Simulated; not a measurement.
Structures of BaTe: which is lowest?

Plane-wave DFT with scalar-relativistic PAW potentials, cutoff 420 eV, Γ-centred meshes chosen by cell and gap, Gaussian smearing with energies taken to zero width. Every cell was relaxed (cell and atoms) in a run of its own, within the symmetry of its start. Functional: PBEsol.

Relaxed structures (starts from databases or built by putting these elements on another compound's sites):
A. F-43m, 2 atoms in the computed cell, a = 7.710 Å; sites (symmetry × multiplicity) Ba -43m × 4, Te -43m × 4; start: built
B. Fm-3m, 2 atoms in the computed cell, a = 6.940 Å; sites (symmetry × multiplicity) Ba m-3m × 4, Te m-3m × 4; start: database
C. P6_3/mmc, 4 atoms in the computed cell, a = 4.810 Å, c = 8.460 Å; sites (symmetry × multiplicity) Ba -3m. × 2, Te -6m2 × 2; start: built

Task: Rank them by energy. Could pressure change the order?

Result:
```tsv
structure	group	E − E(lowest) (meV/atom)	V (Å³/atom)	gap on mesh (eV)
B	Fm-3m	0.0	41.79	1.46
C	P6_3/mmc	78	42.37	1.59
A	F-43m	334	57.28	2.50
```

B is lowest, 78 meV/atom under C. The lowest is also the densest of these, so pressure wouldn't bring one of the others in at first order. Other structures may lie lower than all of these, and vibrations aren't counted.

Spin-orbit coupling is left out, which matters for the bands of heavy elements.

Run times: 3 timed runs behind this (PBEsol cell relaxation; inputs of 2 to 4 atoms) took 8.8 to 52 s of wall time each, on one thread of Arm Neoverse N1 (where recorded). Launch command of the longest: `dft run input.yaml --threads 1 --pin off --max-ram 2560MiB --backend cpu --events-out ev --progress --plain --runs-dir out`. Some hosts were shared with other jobs. The program was a development build.
